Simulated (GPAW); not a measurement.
PtS:

```
Pt S
1.0
     3.49446    0.00000    0.00000
     0.00000    3.49446    0.00000
     0.00000    0.00000    6.11629
Pt S
2 2
Direct
  0.00000 0.50000 0.00000
  0.50000 0.00000 0.50000
  0.00000 0.00000 0.25000
  0.00000 0.00000 0.75000
```

The cell comes from a database or a generator and needn't be the stable form of this composition.

- Program: GPAW 26.7.0
- Task: relaxation of cell and atoms
- Functional: PBEsol
- Dispersion: D4
- Potentials or basis: PAW data sets generated in the run's folder for this functional
- Cutoff: 600 eV
- Basis: pw
- k mesh: 6 × 6 × 3
- Occupations: fermi-dirac, width 0.05 eV
- Spin: no spin polarisation

At the start: pressure -5.1 GPa; volume 18.67 Å³/atom.

Problem. Where does the relaxation end?

Solution. Over 8 steps the energy falls by 10.0 meV/atom and the volume is 18.04 Å³/atom (-3.4 %); space group P4_2/mmc (No. 131, to 0.05 Å).

Step by step:
```csv
step,energy change (eV),largest force (eV/Å),pressure (GPa),volume (Å³)
1,0.0000,0.0000,-5.08,74.69
2,-0.0137,0.0000,-4.16,74.22
3,-0.0387,0.0000,0.18,72.20
4,-0.0390,0.0000,-0.05,72.30
5,-0.0392,0.0000,-0.19,72.34
6,-0.0397,0.0001,-0.36,72.35
7,-0.0400,0.0001,-0.31,72.27
8,-0.0401,0.0001,-0.11,72.15
```

Final structure:
```
Pt S
1.0
     3.44673    0.00000    0.00000
     0.00000    3.44673    0.00000
     0.00000    0.00000    6.07345
Pt S
2 2
Cartesian
  0.0000 1.7234 0.0000
  1.7234 0.0000 3.0367
  0.0000 0.0000 1.5184
  0.0000 0.0000 4.5551
```

Caveat: the real-space grid changes only in steps as the cell moves.

Cost: the PBEsol+D4 cell relaxation behind this (4 atoms in its input) took 5.9 min on one thread of Arm Neoverse V1. The host was shared with other jobs, which can slow a run.
